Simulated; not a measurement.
Crystal: SiO2 (Cristobalite).

```
CELL_PARAMETERS angstrom
4.98200 0.00000 0.00000
0.00000 4.98200 0.00000
0.00000 0.00000 6.96300
ATOMIC_POSITIONS crystal
Si 0.79897 0.20103 0.75000
Si 0.70103 0.70103 0.50000
Si 0.20103 0.79897 0.25000
Si 0.29897 0.29897 0.00000
O 0.10347 0.23989 0.82187
O 0.26011 0.60347 0.07187
O 0.89653 0.76011 0.32187
O 0.73989 0.39653 0.57187
O 0.60347 0.26011 0.92813
O 0.76011 0.89653 0.67813
O 0.39653 0.73989 0.42813
O 0.23989 0.10347 0.17813
```

Base run:

- Program: an electronic-structure code
- Functional: LDA
- Potentials or basis: all-electron LAPW, scalar-relativistic
- Cutoff: 516 eV (chosen from the basis error)
- Basis error allowed: 0.002 eV/atom
- k mesh: 6 × 6 × 4
- Occupations: fermi-dirac, width 0.05 eV
- Spin: no spin polarisation

Its results: band gap on the k mesh 5.52 eV, direct; pressure 0.1 GPa; largest force 0.150 eV/Å.

**Question.** The run is repeated on the same cell with these changes: functional from LDA to r2SCAN. What comes out?

**Answer.** Band gap on the k mesh 6.37 eV, direct; pressure 1.7 GPa; largest force 0.185 eV/Å.

r2SCAN gives the wider gap, since meta-GGAs in the generalised Kohn-Sham scheme recover part of the derivative discontinuity.

Caveats: the cell was measured hot, at 340 K.

Wall time of the runs with 12 atoms in the input: r2SCAN band structure, 72 s; LDA band structure, 75 s. They ran on 8 threads of Intel Xeon 6975P-C (Granite Rapids). Each time covers all that its run computed. The hosts were shared with other jobs. The program was a development build.
